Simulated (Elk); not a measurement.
**PbF2 and the effect of the functional**

```cif
data_structure
_symmetry_space_group_name_H-M 'Fm-3m'
_symmetry_Int_Tables_number 225
_cell_length_a 5.9273
_cell_length_b 5.9273
_cell_length_c 5.9273
_cell_angle_alpha 90.000
_cell_angle_beta 90.000
_cell_angle_gamma 90.000
_cell_volume 208.25
loop_
_atom_site_label
_atom_site_type_symbol
_atom_site_symmetry_multiplicity
_atom_site_Wyckoff_symbol
_atom_site_fract_x
_atom_site_fract_y
_atom_site_fract_z
_atom_site_occupancy
Pb1 Pb 4 a 0.00000 0.00000 0.00000 1
F1 F 8 c 0.25000 0.25000 0.75000 1
```

Kept alike: task band structure; k mesh 8 × 8 × 8; occupations fermi-dirac, width 0.05 eV; no spin polarisation. Program: Elk, all-electron APW+lo. The mesh is that of the run's cell of 3 atoms. No spin-orbit coupling.

| run | band gap (eV) |
| --- | --- |
| A | 4.314 |
| B | 4.259 |
| C | 5.834 |

Spin-orbit coupling, left out here, moves the band edges of heavy atoms and can close or invert small gaps. Gaps are the smaller of the mesh's and the band path's.

**Question.** The runs differ in the functional alone: LDA; PBEsol; TB-mBJ. Which run is which?

**Answer.** Run A is PBEsol; run B is LDA; run C is TB-mBJ. The band gap runs from 4.259 (LDA) to 5.834 eV (TB-mBJ).

Wall time of the runs with 3 atoms in the input: LDA band structure, 9.2 s; PBEsol band structure, 9.8 s; TB-mBJ band structure, 61 s. They ran on 8 threads of AMD EPYC 7R13 (Zen 3). Launch command: `OMP_NUM_THREADS=8 elk`. The times give a sense of scale, and aren't a controlled comparison. The hosts were shared with other jobs, which can slow a run.
